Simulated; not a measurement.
**GaBO3: which input changes reach the field gradients?**

Cell: a measured structure from the Crystallography Open Database (COD), its atoms then relaxed with PBE in this cell.

Space group R-3c:H (No. 167); a = 4.5659, c = 14.1764 Å, γ = 120.00°.

```
site  Wyckoff  site symmetry       x       y       z
  Ga       6b            -3.  0.0000  0.0000  0.5000
   B       6a             32  0.0000  0.0000  0.7500
   O      18e             .2  0.9681  0.6348  0.0833
```

One atom of each set is listed; the run and its k-mesh use a cell of 10 atoms with edges of 5.41, 5.41, 5.41 Å.

Reference run. All values are calculated (DFT, PBE, plane waves and PAW, scalar-relativistic, 420 eV cutoff, Γ-centred 5×5×5 k-points, Fermi–Dirac smearing 0.02 eV), not measured.

It gives V_zz (10²¹ V/m²) O -9.25 (η 0.13), B 2.71 (η 0.00), Ga -1.78 (η 0.00). Each of these runs changes the input as listed (caps on SCF iterations aside):

A. basis.ecutwfc: not typed → 200 eV; hamiltonian.xc: pbe → rpbe; kpoints.mp_grid.shift: not typed → [0.5, 0.5, 0.5]
B. crystal.symmetry: not typed → {detect: false}

Task: How does each run end, and how far do the gradients move?

Result: 

| run | O V_zz (η) | B V_zz (η) | Ga V_zz (η) | largest change of a gradient tensor, all atoms | note |
| --- | --- | --- | --- | --- | --- |
| A | -7.28 (0.06) | 1.35 (0.00) | -1.18 (0.00) | 2.04 | converged; another functional; cutoff below the recommended one |
| B | -9.25 (0.13) | 2.71 (0.00) | -1.78 (0.00) | 0.00 | converged |

Run A moves them most, on O (V_zz from -9.25 to -7.28); against its own size the tensor moves most on B among sites above 0.3 (by 1.36, V_zz from 2.71 to 1.35).

Run A changes basis.ecutwfc, hamiltonian.xc, kpoints.mp_grid.shift together, so the table can't tell their shares apart.

On the reference run: At this cell the PBE pressure is 9 GPa, so with PBE the cell would grow if it were relaxed.

Run times: 3 timed runs behind this (inputs of 10 atoms) needed 4.6 to 40 s of wall time each, on one thread of Arm Neoverse V1. Launch command: `dft run input.yaml --threads 1 --pin off --max-ram 3072MiB --backend cpu --events-out ev --progress --plain --runs-dir out`. The hosts were shared, so the times are rough. The program was a development build.
